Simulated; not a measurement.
# VS2 (P-3m1): band structure with PBE

Aim: the band structure of VS2 with PBE.

All numbers are computed with an electronic-structure code; they aren't measurements. Logs are shortened: lines on timing, memory, paths and dates and some standing lists are left out, and cuts for length are marked.

## (1) The crystal as given

It takes space group P-3m1 (No. 164, trigonal). Conventional cell: a = 3.270 Å, b = 3.270 Å, c = 5.933 Å, α = 90.00°, β = 90.00°, γ = 120.00°. V (site symmetry -3m) has 6 S at 2.36 Å as nearest neighbours. Around S (site symmetry 3m) lie 3 V at 2.36 Å.

The cell is a database's computed one.

## (2) Band structure, PBE, collinear spin, ferromagnetic start

Contents of input.yaml:

```yaml
crystal:
  lattice:
    - [3.2696652275, 0.0, 0.0]
    - [-1.6348326138, 2.8316131489, 0.0]
    - [0.0, 0.0, 5.93307177]
  atoms:
    - { symbol: V, position: [0.0, 0.0, 0.0], spin: 2.0 }
    - { symbol: S, position: [0.3333333333, 0.6666666667, 0.23937667] }
    - { symbol: S, position: [0.6666666667, 0.3333333333, 0.76062333] }
hamiltonian:
  xc: pbe
  pseudopotentials: { kind: paw }
magnetization:
  spin_polarized: true
kpoints:
  mp_grid: { grid: [7, 7, 4] }
  band_path:
    path:
      - [[0.0, 0.0, 0.0], [0.5, 0.0, 0.0], [0.3333333333, 0.3333333333, 0.0], [0.0, 0.0, 0.0], [0.0, 0.0, 0.5], [0.5, 0.0, 0.5], [0.3333333333, 0.3333333333, 0.5], [0.0, 0.0, 0.5]]
      - [[0.5, 0.0, 0.5], [0.5, 0.0, 0.0]]
      - [[0.3333333333, 0.3333333333, 0.0], [0.3333333333, 0.3333333333, 0.5]]
    npoints: 14
scf:
  occupations: { method: fermi_dirac, width: 0.05 }
  n_extra_bands: 7
output:
  forces: true
  stress: true
  eigenvalues: true
  fatbands: true
  write_density: true
  write_potential: true
  elf: true
  volumetric_format: npy
```

Potentials or basis: built-in PAW.

Command:

```console
dft run input.yaml --threads 2 --pin off --max-ram 5632MiB --backend cpu --events-out ev --progress --plain --runs-dir out
```

Output:

```text
Warning: RAYON_NUM_THREADS=2 ignored (pool sized by the plan → 2); use --threads N
scf.n_extra_bands = 7 over 13 filled bands (N_el = 25.0): the run solves 20 bands
Engine: dft, aarch64-unknown-linux-gnu
Pseudopotentials: kind: paw
Pseudopotential: V, paw, valence charge 13, recommended cutoff 420 eV (normal), V.paw
Pseudopotential: S, paw, valence charge 6, recommended cutoff 420 eV (normal), S.paw
Functional definition: PBE
  parameter kappa = 0.804
  parameter beta = 0.06672455060314922
  exchange = pbe_x(kappa = kappa, mu = beta*pi^2/3)
  correlation = pbe_c(beta = beta)
Crystal: 3 atoms, lattice volume = 54.931 Å³
Basis set: ecut = 420 eV, 1087 PW (Γ), exchange–correlation on 48×48×80 points (8 copies of the dense FFT grid, shifted against one another)
Bands: 20, of which v1, the nominal top of the filled ones, is band 13 counted from 1 (12 counted from 0)
Symmetry: 12 space group operations
Space group: P-3m1 (ITA 164), of the structure as read, at distance tolerance 3.8e-5 Å
Magnetic group: BNS 164.85 (UNI 1315), of the structure as read, at distance tolerance 3.8e-5 Å
k-points: 28 of 196
Non-local potential: V, projectors of the file, l = 0: 3, l = 1: 2, l = 2: 3, l = 3: 1
Non-local potential: S, projectors of the file, l = 0: 2, l = 1: 2, l = 2: 2
PAW form: soft (Blöchl's): semilocal exchange-correlation on the pseudo side does not see the compensation charge
PAW one-centre angular grid: V, 590 points (default); XC on 64 Gauss nodes
PAW one-centre angular grid: S, 110 points (default); XC on 64 Gauss nodes
Initial density: superposition of atomic densities (chi_scale 0.1, normalization cell, long waves kept (reshape's long-wave potential 0.05 eV rms))
Starting moments: Σ|m| = 2 μB on 1 of 3 sites
Initial wavefunctions: pseudopotential atomic-orbital guess
Functional: x = pbe(κ = 0.804, μ = 0.2195149727645171), c = pbe(β = 0.06672455060314922)
SCF iter   1: F=—  HF=-4720.156250 eV  |F-HF|=—  |Δ(HF+E_count)|=         —  Δρ=6.50e-2 (↑6.50e-2 ↓3.75e-2)  dr2=2.18e0  dr2_m=1.06e0  M=0.695 μB ∫|m|=0.853 μB  β_m=0.30  ethr=3.10e-3  ⟨swp⟩=5.8  Hψ=5649  notcnv=0
Mixer restart at iter 1: flushing history
preconditioner: auto → Kerker (q_TF=auto, 2.393 Å⁻¹)  [metal: Δε(μ)=0.035 eV  Ē_g=9.876 eV  σ=0.050 eV  W_gap=0.17  n_scr=10 (ndim 8)  ℏωp=20.7 eV  f_vac=0.002  D(μ)=1.42/eV (n_scr^D=4)]
spin=Collinear: Kerker preconditioning applied to the charge; magnetization (m = ρ↑ − ρ↓) channel mixes plain (no charge-response kernel on spin).
SCF iter   2: F=—  HF=-4719.353180 eV  |F-HF|=—  |Δ(HF+E_count)|=   8.03e-1  Δρ=3.50e-2 (↑3.50e-2 ↓3.09e-2)  dr2=1.35e0  dr2_m=4.28e-1  M=0.750 μB ∫|m|=0.930 μB  β_m=0.51  ethr=3.10e-3  ⟨swp⟩=2.2  Hψ=2009  notcnv=0  defer=67
SCF iter   3: F=—  HF=-4719.201012 eV  |F-HF|=—  |Δ(HF+E_count)|=   1.52e-1  Δρ=1.49e-2 (↑7.91e-3 ↓1.49e-2)  dr2=7.43e-1  dr2_m=3.60e-2  M=0.733 μB ∫|m|=0.954 μB  β_m=0.76  ethr=3.10e-3  ⟨swp⟩=2.3  Hψ=1642  notcnv=0  defer=72
SCF iter   4: F=—  HF=-4719.071726 eV  |F-HF|=—  |Δ(HF+E_count)|=   1.29e-1  Δρ=4.24e-3 (↑4.24e-3 ↓4.07e-3)  dr2=7.05e-2  dr2_m=1.99e-4  M=0.689 μB ∫|m|=0.896 μB  β_m=0.88  ethr=2.97e-3  ⟨swp⟩=2.5  Hψ=1763  notcnv=0  defer=71
SCF iter   5: F=—  HF=-4719.103031 eV  |F-HF|=—  |Δ(HF+E_count)|=   3.13e-2  Δρ=2.55e-3 (↑2.55e-3 ↓2.07e-3)  dr2=1.84e-2  dr2_m=7.03e-5  M=0.691 μB ∫|m|=0.893 μB  β_m=0.94  ethr=2.82e-4  ⟨swp⟩=2.7  Hψ=2132  notcnv=0  defer=68
SCF iter   6: F=—  HF=-4719.105794 eV  |F-HF|=—  |Δ(HF+E_count)|=   2.76e-3  Δρ=1.35e-3 (↑1.35e-3 ↓1.07e-3)  dr2=5.76e-3  dr2_m=1.40e-5  M=0.695 μB ∫|m|=0.898 μB  β_m=0.97  ethr=7.35e-5  ⟨swp⟩=2.4  Hψ=1986  notcnv=0  defer=68
SCF iter   7: F=—  HF=-4719.106613 eV  |F-HF|=—  |Δ(HF+E_count)|=   8.19e-4  Δρ=1.85e-4 (↑1.49e-4 ↓1.85e-4)  dr2=7.96e-5  dr2_m=2.70e-6  M=0.691 μB ∫|m|=0.891 μB  β_m=0.98  ethr=2.30e-5  ⟨swp⟩=2.2  Hψ=1759  notcnv=0  defer=68
SCF iter   8: F=—  HF=-4719.106719 eV  |F-HF|=—  |Δ(HF+E_count)|=   1.06e-4  Δρ=1.31e-4 (↑1.31e-4 ↓5.55e-5)  dr2=2.69e-5  dr2_m=1.04e-6  M=0.692 μB ∫|m|=0.892 μB  β_m=0.99  ethr=3.18e-7  ⟨swp⟩=2.0  Hψ=1551  notcnv=0  defer=67
SCF iter   9: F=—  HF=-4719.106729 eV  |F-HF|=—  |Δ(HF+E_count)|=   1.01e-5  Δρ=2.37e-5 (↑2.37e-5 ↓1.32e-5)  dr2=5.93e-7  dr2_m=8.62e-8  M=0.692 μB ∫|m|=0.892 μB  β_m=1.00  ethr=1.08e-7  ⟨swp⟩=2.1  Hψ=1479  notcnv=0  defer=67
SCF iter  10: F=—  HF=-4719.106730 eV  |F-HF|=—  |Δ(HF+E_count)|=   8.41e-7  Δρ=3.65e-6 (↑2.85e-6 ↓3.65e-6)  dr2=2.30e-8  dr2_m=1.17e-9  M=0.692 μB ∫|m|=0.893 μB  β_m=1.00  ethr=2.37e-9  ⟨swp⟩=2.1  Hψ=1627  notcnv=0  defer=67
SCF iter  11: F=-4719.106730 eV  HF=-4719.106730 eV  |F-HF|=3.53e-9  |Δ(HF+E_count)|=   4.20e-8  Δρ=1.49e-6 (↑1.49e-6 ↓1.29e-6)  dr2=7.29e-9  dr2_m=2.59e-11  M=0.692 μB ∫|m|=0.893 μB  ethr=9.19e-11  ⟨swp⟩=11.5  Hψ=6838  notcnv=0
SCF 1 converged in 11 iterations: F = -4719.106730 eV  dr2 = 7.29e-9
NSCF: frozen V_eff on 129 k-points
SCF converged after 11 iterations
Magnetization: 0.6920 μB (12.8460 up, 12.1540 down)
Absolute magnetization: 0.8925 μB (∫|ρ↑−ρ↓|, with the PAW one-centre terms)
Spin contamination: 0.0283 ħ² per cell (⟨S²⟩ above its minimum at these occupations)
Per-site moments (μB) at R_I (Å): [(0.6352357702795609, 0.9744651339021521), (-0.032640205941045074, 0.9744651339021525), (-0.03264020594104512, 0.9744651339021521)]
Free energy (F): -4719.106730 eV
Harris-Foulkes:  -4719.106730 eV  (|F-HF|=3.53e-9)
Internal energy: -4719.097063 eV  (E = F + TS)
E sigma→0 (E₀):  -4719.101897 eV
Entropy (-TS):   -0.009666 eV (-3.222 meV/atom)
Fermi energy:    8.272250 eV
--- Per-component energies (eV) ---
  E_band       = -245.729723
  E_kinetic    = 548.307020
  E_local      = -2092.111702  (includes V_loc(G=0)·N_el)
  E_nonlocal   = 10.064278
  E_hartree    = 916.884376
  E_xc         = -324.427009
  E_vxc        = -339.922360  (∫ρ·V_xc dr)
  E_paw        = -2312.237086  (= ΣΔE_a)
  E_vpaw       = -205.832085  (= ΣTr[D̂ρ^β])
  E_aug_tail   = 0.000270  (compensation charges beyond the density's cutoff)
  E_ewald      = -1465.577212
  E_smearing   = -0.009666  (= −TS)
  E_closure    = 0.000000  (closes the sum)
  Σ components = -4719.106730   (vs F -4719.106730, Δ=0.00e0)
--- Forces (eV/Å), atoms counted from 1 ---
  atom   1  V      0.00000000    -0.00000000     0.00000000
  atom   2  S      0.00000000    -0.00000000     0.17490649
  atom   3  S     -0.00000000     0.00000000    -0.17490649
  max |Σ_I F_I| component: 5.55e-17 eV/Å
--- Stress (GPa, compression-positive) ---
       -2.502242      -0.000000       0.000000
        0.000000      -2.502242       0.000000
       -0.000000       0.000000       2.504131
  P = ⅓ Tr σ = -0.8335 GPa (-8.335 kbar)
--- Band table (eV; the first three rows and the last of 56) ---
  k-point 0 ↑: bands = ["-56.9286", "-30.7513", "-30.7513", "-30.6885", "-6.1010", "-4.4778", "2.4080", "5.1316", "5.1316", "7.6175", "7.6934", "7.6934", "8.0699", "8.4686", "8.4686", "11.3647", "11.3647", "14.6909", "15.2718", "17.9072"]
  k-point 1 ↑: bands = ["-56.9286", "-30.7513", "-30.7513", "-30.6885", "-6.0004", "-4.6600", "2.8730", "5.1400", "5.1400", "6.5098", "7.6901", "7.6901", "8.4198", "8.4198", "8.5672", "11.4477", "11.4477", "14.7427", "16.0810", "17.9005"]
  k-point 2 ↑: bands = ["-56.9286", "-30.7513", "-30.7513", "-30.6885", "-5.8696", "-4.8680", "3.5565", "5.1485", "5.1485", "5.5267", "7.6868", "7.6868", "8.3725", "8.3725", "8.7367", "11.5303", "11.5303", "14.8743", "16.8729", "17.8874"]
  k-point 27 ↓: bands = ["-56.2060", "-30.1616", "-30.1325", "-29.9143", "-3.9743", "-3.9721", "3.2512", "3.3849", "4.3365", "4.9196", "5.6327", "5.7385", "9.1236", "9.3012", "9.6145", "10.9958", "11.7164", "15.5195", "15.7994", "17.2356"]
```

Run time: 6.8 s. Hardware: 2 threads of Arm Neoverse V2, shared host; peak memory 0.38 GiB.

Results:

| Property | Result |
| --- | --- |
| Free energy | -4719.1067 eV |
| Pressure | -0.8 GPa |
| Largest force | 0.175 eV/Å |
| Band gap on the k mesh | none (metal or under the smearing width) |
| Net moment | 0.69 μB per cell |
| Absolute moment | 0.89 μB per cell |
| Site moments | V +0.64; S -0.03 μB |

Forces in eV/Å, atoms in the order of the input:
```
V    0.000  0.000  0.000
S    0.000  0.000  0.175
S    0.000  0.000 -0.175
```

Stress tensor (GPa, compression positive):
```
-2.50  0.00  0.00
 0.00 -2.50  0.00
 0.00  0.00  2.50
```

Levels at the corners of the path, in eV from the Fermi level:
Spin up:
```csv
point,band 11,band 12,band 13,band 14,band 15,band 16
Γ,-0.58,-0.58,-0.20,0.20,0.20,3.09
M,-2.86,-1.59,-0.75,0.38,0.91,3.02
K,-3.04,-2.99,0.26,0.75,0.75,2.25
Γ,-0.58,-0.58,-0.20,0.20,0.20,3.09
A,-0.59,-0.59,0.10,0.10,0.46,3.26
L,-1.81,-1.40,-1.04,0.38,0.89,2.86
H,-2.76,-2.76,0.26,0.47,0.47,2.84
A,-0.59,-0.59,0.10,0.10,0.46,3.26
L,-1.81,-1.40,-1.04,0.38,0.89,2.86
M,-2.86,-1.59,-0.75,0.38,0.91,3.02
K,-3.04,-2.99,0.26,0.75,0.75,2.25
H,-2.76,-2.76,0.26,0.47,0.47,2.84
```
Spin down:
| point | band 9 | band 10 | band 11 | band 12 | band 13 | band 14 | band 15 | band 16 |
| --- | --- | --- | --- | --- | --- | --- | --- | --- |
| Γ | -2.97 | -0.66 | 0.14 | 0.14 | 0.17 | 0.17 | 0.46 | 3.25 |
| M | -3.29 | -2.94 | -2.83 | -1.62 | -0.17 | 1.13 | 1.67 | 3.32 |
| K | -4.64 | -2.98 | -2.93 | -2.93 | 0.98 | 1.41 | 1.41 | 2.55 |
| Γ | -2.97 | -0.66 | 0.14 | 0.14 | 0.17 | 0.17 | 0.46 | 3.25 |
| A | -2.95 | -2.74 | 0.04 | 0.04 | 0.16 | 0.16 | 1.11 | 3.42 |
| L | -3.28 | -3.03 | -1.79 | -1.43 | -0.44 | 1.13 | 1.63 | 3.14 |
| H | -4.44 | -3.41 | -2.65 | -2.65 | 0.99 | 1.14 | 1.14 | 3.11 |
| A | -2.95 | -2.74 | 0.04 | 0.04 | 0.16 | 0.16 | 1.11 | 3.42 |
| L | -3.28 | -3.03 | -1.79 | -1.43 | -0.44 | 1.13 | 1.63 | 3.14 |
| M | -3.29 | -2.94 | -2.83 | -1.62 | -0.17 | 1.13 | 1.67 | 3.32 |
| K | -4.64 | -2.98 | -2.93 | -2.93 | 0.98 | 1.41 | 1.41 | 2.55 |
| H | -4.44 | -3.41 | -2.65 | -2.65 | 0.99 | 1.14 | 1.14 | 3.11 |

Caveat: this functional lacks dispersion, which binds the layers, so the pressure and a relaxed spacing across them are unreliable. With open d or f shells a metallic result of PBE can be an artefact of self-interaction; +U or a hybrid may open a gap.
